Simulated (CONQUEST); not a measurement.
Crystal: GeSe.

```
Se Ge
1.0
     3.82000    0.00000    0.00000
     0.00000    4.38000    0.00000
     0.00000    0.00000   10.79000
Se Ge
4 4
Direct
  0.25000 0.50300 0.14800
  0.25000 0.99700 0.64800
  0.75000 0.00300 0.35200
  0.75000 0.49700 0.85200
  0.25000 0.10600 0.87900
  0.25000 0.39400 0.37900
  0.75000 0.60600 0.62100
  0.75000 0.89400 0.12100
```

* Program: CONQUEST 1.3
* Task: single point
* Functional: PBE
* Potentials or basis: PseudoDojo NC PBE, SZP, grid cutoff 120 Ha
* k mesh: 7 × 6 × 3
* Occupations: fermi-dirac, width 0.05 eV
* Spin: no spin polarisation

On this cell: pressure 7.2 GPa; largest force 1.001 eV/Å; band gap on the k mesh 0.61 eV, indirect (least direct gap 0.67 eV).

The same run follows on a disturbed copy (atoms moved at random, drawn with an rms of 0.05 Å):

```
CELL_PARAMETERS angstrom
3.82000 0.00000 0.00000
0.00000 4.38000 0.00000
0.00000 0.00000 10.79000
ATOMIC_POSITIONS crystal
Se 0.25738 0.50945 0.14429
Se 0.24965 0.99825 0.64440
Se 0.74077 0.00189 0.34970
Se 0.74619 0.48771 0.84708
Ge 0.25006 0.11325 0.87801
Ge 0.25097 0.39055 0.37794
Ge 0.76046 0.61234 0.61839
Ge 0.75127 0.89092 0.12025
```

**Question.** What changes?

**Answer.** The energy moves by +15.2 meV/atom; pressure 7.8 GPa; largest force 1.351 eV/Å; band gap on the k mesh 0.65 eV, indirect (least direct gap 0.70 eV).

Forces on the atoms (eV/Å):
```
Se  -0.224 -0.944 -0.444
Se   0.205  0.662 -0.428
Se   0.280 -0.602  0.777
Se   0.112  1.080  0.753
Ge  -0.093 -1.014  0.735
Ge  -0.208  0.652  0.668
Ge  -0.231 -0.697 -1.001
Ge   0.145  0.866 -1.027
```

Stress tensor (GPa, compression positive):
```
 8.40  0.35  0.09
 0.35  7.03 -0.02
 0.09 -0.02  7.85
```

Caveats: the atomic basis is small; an odd mesh through Γ misses points on the zone boundary, where band edges often lie; the basis of atomic orbitals isn't converged, which shifts pressures, moduli and gaps; forces of over 1 eV/Å show positions far from the minimum, so gaps and moduli don't describe the material at rest (some runs).

Of two timed runs behind this (PBE single point), the shorter took 61 s of wall time and the longer 2 min, on one thread of Intel Xeon 6975P-C (Granite Rapids) or Intel Xeon Platinum 8259CL (Skylake/Cascade Lake). Launch command: `Conquest`. The hosts were shared, so the times are rough.
